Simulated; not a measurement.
Si: work and stress of cleavage

Theory: DFT LDA, scalar-relativistic, plane waves, PAW. The runs took a 420 eV cutoff, a Γ-centred 25×25×5 mesh and Gaussian smearing (0.15 eV). No spin polarisation. Energies are free energies at this smearing, counted from the undisturbed cell; pressure is positive in compression.

Reference structure (relaxed at this level; this form isn't the usual structure):

```
CELL_PARAMETERS angstrom
-2.65107 0.00000 0.00000
-1.32553 -2.29589 0.00000
0.00000 0.00000 13.62523
ATOMIC_POSITIONS crystal
Si 0.33333 0.33333 0.91668
Si 0.33333 0.33333 0.25002
Si 0.33333 0.33333 0.58335
Si 0.66667 0.66667 0.08335
Si 0.66667 0.66667 0.41668
Si 0.66667 0.66667 0.75002
```

The cut lies on the cell's a–b face, a (0 0 1) plane (indices in the standard cell, whose axes needn't be the Cartesian ones shown) of area 6.09 Å², between layers 2.27 Å apart. Vector c is lengthened by d along the normal with the atoms' Cartesian places fixed: one unrelaxed cut a cell. The traction is positive where the two halves pull on each other.

| d (Å) | energy (J/m²) | traction (GPa) |
| --- | --- | --- |
| -0.30 | 0.33 | -29.1 |
| -0.15 | 0.06 | -9.2 |
| 0.00 | 0.00 | 0.7 |
| 0.25 | 0.12 | 7.9 |
| 0.50 | 0.36 | 10.4 |
| 0.75 | 0.62 | 10.4 |
| 1.00 | 0.87 | 9.0 |
| 1.50 | 1.23 | 5.6 |
| 2.00 | 1.45 | 3.2 |
| 3.00 | 1.62 | 0.8 |
| 4.50 | 1.67 | 0.1 |
| 6.00 | 1.67 | 0.0 |

Question: What are the work of separation and the cleavage stress, and do they fit the universal binding curve?

Answer: The energy levels off near W ≈ 1.67 J/m² (the traction is down to 0.0 GPa), the energy of the two unrelaxed faces, 0.83 J/m² each on average. The largest sampled traction is 10.4 GPa at d = 0.75 Å, and a parabola through it and its two neighbours peaks at σ_max ≈ 10.6 GPa, d ≈ 0.64 Å. The curve E = W[1 − (1 + d/ℓ)exp(−d/ℓ)] peaks in traction at d = ℓ with σ_max = W/(eℓ); with 1 J/m² per Å = 10 GPa this W and σ_max give ℓ = 0.58 Å. A parabola through that curve at the same three d peaks at 0.56 Å, against 0.64 Å here, a fair fit. Real crystals break at far lower stress, because cracks concentrate it, and on the plane of lowest W, which needn't be this one.

The cut is rigid; relaxing the faces lowers these energies and usually the stresses.

In a metal these slopes depend on the k mesh and the smearing.

Cost: 12 runs of about 15 core-minutes in all, on Intel Xeon Processor @ 2.50GHz (Skylake/Cascade Lake) (shared hosts).